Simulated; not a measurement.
**What DFT gives for CsI (Fm-3m)**

Conventional cell: a = 7.638 Å, b = 7.638 Å, c = 7.638 Å, α = 90.00°, β = 90.00°, γ = 90.00°. Around Cs (atom 1) lie 6 I at 3.82 Å. Around I (atom 2) lie 6 Cs at 3.82 Å.

The structure is one entry of a database and needn't be the stable phase. The program runs use the cell relaxed by PAW under their functional.

Q: What are its gap and electron mass? (PBEsol, all-electron LAPW, scalar-relativistic; a = 7.638 Å; k mesh 6×6×6, fixed occupations, basis error target 1 meV/atom)

A: Kohn-Sham band edges (the gap between refined extrema, the direct gap on the fine mesh): gap = 3.91 eV, least direct gap = 3.91 eV, electron conductivity mass = 0.333 mₑ, ε∞ without local fields (PAW) = 3.26.

Q: How stiff is it? (PBEsol, all-electron LAPW, scalar-relativistic; a = 7.638 Å; k mesh 6×6×6, strains of ±0.005, fixed occupations, basis error target 1 meV/atom)

A: Elastic moduli (Hill averages, relaxed ions; θ_D from sound speeds over directions): B = 10.1 GPa, G = 4.5 GPa, C11 = 25.0 GPa, C44 = 2.2 GPa, ν = 0.307, θ_D = 86.6 K.

Q: How does it vibrate? (PBEsol, all-electron LAPW, scalar-relativistic; a = 7.638 Å; k mesh 6×6×6, fixed occupations, basis error target 1 meV/atom; q mesh 2×2×2)

A: Harmonic phonons by finite displacements (no LO-TO term; negative means unstable): highest mode = 64.9 cm⁻¹, lowest at L = 45.0 cm⁻¹, lowest at X = 18.9 cm⁻¹, highest at Γ = 61.9 cm⁻¹.

Q: How does it screen a field? (PBEsol, PAW on the program's default frozen-core files (fitted under PBE), scalar-relativistic; a = 7.638 Å; k mesh 6×6×6, fixed occupations, cutoff 420 eV)

A: Dielectric response and Born charges by linear response (direction means): ε∞ = 2.87, largest |Z*| = 1.22 e, ε₀ = 5.5.

Q: How much do local fields and the kernel change ε∞?

A: From 3.26 (independent particles) to 2.87 (linear response), -12 %. The two sums use different k meshes, so a part of a few per cent can be the mesh's.

Keep in mind: no spin-orbit coupling on heavy atoms (band edges); semilocal gaps are low, and light masses and ε∞ follow the gap (band edges); a very soft zone-boundary mode, near an instability or sensitive to the mesh (phonons); frozen-core PAW files fitted under PBE, their cores solved anew for the functional of the run (field response); zone-boundary modes aren't tested (field response); semilocal gaps are low, so ε∞ comes out large.

Cost: 6 of the runs behind this took 7.1 s to 3.9 min of wall time each (median 40 s), on one thread of various AMD EPYC, Arm Neoverse and Intel Xeon processors. Among them: PBEsol elastic-constant run (2 atoms), 29 s; PBEsol band structure (2 runs, 2 atoms), 50 to 64 s each; PBEsol phonon run (2 runs), 30 s to 3.9 min each. Launch command of the longest: `dft run input.yaml --threads 1 --pin off --max-ram 3072MiB --backend cpu --events-out ev --progress --plain --runs-dir out`. Each time covers all that its run computed. The hosts were shared, so the times are rough. The program was a development build.
